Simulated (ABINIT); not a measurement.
The system is ZnAg.

```
CELL_PARAMETERS angstrom
3.15600 0.00000 0.00000
0.00000 3.15600 0.00000
0.00000 0.00000 3.15600
ATOMIC_POSITIONS crystal
Ag 0.00000 0.00000 0.00000
Zn 0.50000 0.50000 0.50000
```

| Property | Result |
| --- | --- |
| Program | ABINIT 10.8.3 (patched build) |
| Task | relaxation of cell and atoms |
| Functional | PBEsol |
| Potentials or basis | JTH PAW PBE v2.0 |
| Cutoff | 599 eV |
| k mesh | 6 × 6 × 6 |
| Occupations | fermi-dirac, width 0.05 eV |
| Spin | no spin polarisation |

At the start: pressure -3.3 GPa; volume 15.72 Å³/atom.

Where does the relaxation end?

Over 5 steps the energy falls by 5.4 meV/atom and the volume is 15.22 Å³/atom (-3.2 %); space group Pm-3m (No. 221, to 0.05 Å).

Step by step:
| step | energy change (eV) | largest force (eV/Å) | pressure (GPa) | volume (Å³) |
| --- | --- | --- | --- | --- |
| 1 | 0.0000 | 0.0000 | -3.32 | 31.43 |
| 2 | -0.0057 | 0.0000 | -2.36 | 31.12 |
| 3 | -0.0108 | 0.0000 | 0.23 | 30.37 |
| 4 | -0.0108 | 0.0000 | -0.01 | 30.43 |
| 5 | -0.0108 | 0.0000 | 0.00 | 30.43 |

Final structure:
```xyz
2
Lattice="3.1221 0.0000 0.0000 0.0000 3.1221 0.0000 0.0000 0.0000 3.1221" Properties=species:S:1:pos:R:3 pbc="T T T"
Ag    0.0000    0.0000    0.0000
Zn    1.5610    1.5610    1.5610
```

Caveat: the PAW data sets were made with another functional, which shifts forces and pressure a little.

The PBEsol cell relaxation behind this (2 atoms in its input) took 2 min (wall time) on one thread of AMD EPYC 9R45 (Zen 5). The command was `abinit run.abi > log 2>&1`. The host was shared with other jobs, which can slow a run.
